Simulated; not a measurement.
## TiSi: a sublattice moved along a line

All numbers below come from DFT PBE, scalar-relativistic, plane waves, PAW. Cutoff 420 eV, Γ-centred 16×22×22 k-points, Gaussian smearing of 0.15 eV. No spin polarisation. Energies are free energies at this smearing, counted from the undisturbed cell; pressure is positive in compression.

The starting cell (relaxed at this level; it needn't be the usual structure):

```
Ti Si
1.0
     3.81842    0.00000    0.00000
     0.00000    1.81929    2.10261
     0.00000   -1.81929    2.10261
Ti Si
1 1
Direct
  0.00000 0.05075 0.05075
  0.50000 0.55075 0.55075
```

Every Si atom is moved by x along the Cartesian unit vector (1.000, 0.000, 0.000); the cell and all other atoms stay fixed. The cell is metallic on the mesh throughout.

| x (Å) | ΔE (meV/cell) |
| --- | --- |
| -0.3000 | 374.1 |
| -0.1500 | 90.3 |
| 0.0000 | 0.0 |
| 0.0750 | 22.4 |
| 0.2250 | 206.1 |

(1) Predict the pressure (GPa) at each point.

Results:

(1)
```csv
x (Å),pressure (GPa)
-0.3000,6.4
-0.1500,1.6
0.0000,0.0
0.0750,0.4
0.2250,3.6
```

Cost: 5 runs of about 3.3 core-minutes in all, on Arm Neoverse V2 (shared hosts).